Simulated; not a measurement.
# Na2S: the effect of functional

Crystal: Na2S.

```
S Na
1.0
     0.00000    3.29518    3.29518
     3.29518    0.00000    3.29518
     3.29518    3.29518    0.00000
S Na
1 2
Direct
  0.00000 0.00000 0.00000
  0.75000 0.75000 0.75000
  0.25000 0.25000 0.25000
```

The cell isn't the ideal one: volume scaled by 1.02.

Alike in all runs:

```yaml
Program: an electronic-structure code
Task: single point
Potentials_or_basis: all-electron LAPW, scalar-relativistic
Basis_error_allowed: 0.002 eV/atom
k_mesh: 7 × 7 × 7
Occupations: fermi-dirac, width 0.05 eV
Spin: no spin polarisation
```

One run gave: gap on the mesh 2.30 eV; pressure -1.1 GPa. Which functional did it use?
A. PBEsol
B. r2SCAN
C. LDA

A.

| functional | cutoff | gap on the mesh (eV) | pressure (GPa) |
| --- | --- | --- | --- |
| LDA | 142 eV (chosen from the basis error) | 2.18 | -2.6 |
| PBEsol | 141 eV (chosen from the basis error) | 2.30 | -1.1 |
| r2SCAN | 142 eV (chosen from the basis error) | 2.96 | -1.0 |

Wall time of the runs with 3 atoms in the input: LDA single point, 1.7 s; PBEsol single point, 1.9 s; r2SCAN single point, 2.5 s. They ran on 2 threads of Arm Neoverse V1. Each time covers all that its run computed. The hosts were shared, and the program was a development build.
